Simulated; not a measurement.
ZnCu2SnSe4:

```
CELL_PARAMETERS angstrom
-2.84410 2.84410 5.66890
2.84410 -2.84410 5.66890
2.84410 2.84410 -5.66890
ATOMIC_POSITIONS crystal
Sn 0.50000 0.50000 0.00000
Se 0.88730 0.36990 0.00000
Se 0.11270 0.11270 0.48260
Se 0.36990 0.88730 0.00000
Se 0.63010 0.63010 0.51740
Zn 0.00000 0.00000 0.00000
Cu 0.25000 0.75000 0.50000
Cu 0.75000 0.25000 0.50000
```

```yaml
Program: an electronic-structure code
Task: relaxation of cell and atoms
Functional: PBEsol
Potentials_or_basis: built-in PAW
Cutoff: "420 eV (not typed: the program's choice for these potentials)"
k_mesh: 7 × 7 × 7
Occupations: fermi-dirac, width 0.05 eV
Spin: no spin polarisation
```

At the start: volume 22.93 Å³/atom.

**Question.** Where does the relaxation end?

**Answer.** It ends after 5 steps and the volume is 22.64 Å³/atom (-1.3 %); space group I-42m (No. 121, to 0.05 Å).

Step by step:
```
step  energy change (eV)  largest force (eV/Å)  volume (Å³)
   1              0.0000                0.8490       183.42
   2             -0.1398                0.1201       183.65
   3             -0.1513                0.0168       181.05
   4             -0.1517                0.0043       181.12
   5             -0.1510                0.0043       181.12
```

Final structure:
```yaml
crystal:
  lattice:
    - [-2.82868, 2.82868, 5.65894]
    - [2.82868, -2.82868, 5.65894]
    - [2.82868, 2.82868, -5.65894]
  atoms:
    - { symbol: Sn, position: [0.50000, 0.50000, 0.00000] }
    - { symbol: Se, position: [0.89665, 0.37554, 0.00000] }
    - { symbol: Se, position: [0.10335, 0.10335, 0.47890] }
    - { symbol: Se, position: [0.37554, 0.89665, 0.00000] }
    - { symbol: Se, position: [0.62446, 0.62446, 0.52110] }
    - { symbol: Zn, position: [0.00000, 0.00000, 0.00000] }
    - { symbol: Cu, position: [0.25000, 0.75000, 0.50000] }
    - { symbol: Cu, position: [0.75000, 0.25000, 0.50000] }
```

Caveat: the plane-wave basis is chosen anew once the cell has moved, so the energies of steps on either side of that aren't comparable; the run has no spin polarisation; the PAW data sets come from PBE, with cores solved anew for the run's functional, which leaves a small shift of forces and pressure.

Time and hardware: the PBEsol cell relaxation behind this (8 atoms in its input) took 77 s on 4 threads of AMD EPYC 7R13 (Zen 3), with a peak memory of 0.96 GiB. The command was `dft run input.yaml --threads 4 --pin off --max-ram 11264MiB --backend cpu --events-out ev --progress --plain --runs-dir out`. The host was shared with other jobs. The program was a development build.
